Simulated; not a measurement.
# WN: scans of the energy surface

Program: an electronic-structure code. Level of theory: DFT PBE, scalar-relativistic, plane waves, PAW. These are calculated values, not measurements.

**1. Starting point**

It takes space group Fm-3m (No. 225, cubic). Conventional cell: a = 4.352 Å, b = 4.352 Å, c = 4.352 Å, α = 90.00°, β = 90.00°, γ = 90.00°. W (site symmetry m-3m) is surrounded by 6 N at 2.18 Å. N (site symmetry m-3m) is surrounded by 6 W at 2.18 Å.

Structure file:

```
CELL_PARAMETERS angstrom
0.00000 2.17611 2.17611
2.17611 0.00000 2.17611
2.17611 2.17611 0.00000
ATOMIC_POSITIONS crystal
W 0.00000 0.00000 0.00000
N 0.50000 0.50000 0.50000
```

It is the result of an earlier relaxation at this level (volume 10.30 Å³/atom; gap on the mesh: none (metal)).

**2. The reference: the undisturbed cell on the scan's mesh**

input.yaml reads:

```yaml
crystal:
  lattice:
    - [0.0, 2.1761104352, 2.1761104352]
    - [2.1761104352, 0.0, 2.1761104352]
    - [2.1761104352, 2.1761104352, 0.0]
  atoms:
    - { symbol: W, position: [0.0, 0.0, 0.0] }
    - { symbol: "N", position: [0.5, 0.5, 0.5] }
basis:
  ecutwfc: 420
kpoints:
  mp_grid: { grid: [14, 14, 14] }
hamiltonian:
  xc: pbe
scf:
  occupations: { method: gaussian, width: 0.15 }
output:
  forces: true
  stress: true
  eigenvalues: true
  write_density: true
  write_potential: true
  elf: true
  volumetric_format: npy
```

The run is started by

```
> dft run input.yaml --threads 1 --pin off --max-ram 2560MiB --backend cpu --events-out ev --progress --plain --runs-dir out
```

What time and memory should one allow on 1 thread of Arm Neoverse V1, shared host?

About 2.7 s, with a peak of 0.3 GiB.
